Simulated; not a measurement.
ZrSiS:

```
Zr S Si
1.0
     3.54400    0.00000    0.00000
     0.00000    3.54400    0.00000
     0.00000    0.00000    8.05500
Zr S Si
2 2 2
Direct
  0.50000 0.00000 0.72750
  0.00000 0.50000 0.27250
  0.50000 0.00000 0.37800
  0.00000 0.50000 0.62200
  0.50000 0.50000 0.00000
  0.00000 0.00000 0.00000
```

| Quantity | Value |
| --- | --- |
| Program | unnamed code |
| Task | relaxation of cell and atoms |
| Functional | PBE |
| Potentials or basis | built-in PAW |
| Cutoff | 420 eV (not typed: the program's choice for these potentials) |
| k mesh | 8 × 8 × 4 |
| Occupations | fermi-dirac, width 0.05 eV |
| Spin | no spin polarisation |

At the start: volume 16.86 Å³/atom.

Task: Where does the relaxation end?

Result: It ends after 6 steps and the volume is 17.13 Å³/atom (+1.6 %); space group P4/nmm (No. 129, to 0.05 Å).

The path:
```csv
step,energy change (eV),largest force (eV/Å),volume (Å³)
1,0.0000,0.3230,101.17
2,-0.0068,0.2692,103.73
3,-0.0185,0.0482,103.08
4,-0.0191,0.0065,102.71
5,-0.0192,0.0039,102.81
6,-0.0194,0.0038,102.81
```

Final structure:
```
Zr S Si
1.0
     3.55125    0.00000    0.00000
     0.00000    3.55125    0.00000
     0.00000    0.00000    8.15197
Zr S Si
2 2 2
Direct
  0.50000 0.00000 0.73128
  0.00000 0.50000 0.26872
  0.50000 0.00000 0.37799
  0.00000 0.50000 0.62201
  0.50000 0.50000 0.00000
  0.00000 0.00000 0.00000
```

Caveat: the plane-wave basis is chosen anew once the cell has moved, so the energies of steps on either side of that aren't comparable.

Cost: the PBE cell relaxation behind this (6 atoms in its input) took 11 s of wall time on 2 threads of Intel Xeon 6975P-C (Granite Rapids), with a peak memory of 0.5 GiB. Launch command: `dft run input.yaml --threads 2 --pin off --max-ram 5632MiB --backend cpu --events-out ev --progress --plain --runs-dir out`. The host was shared with other jobs. The program was a development build.
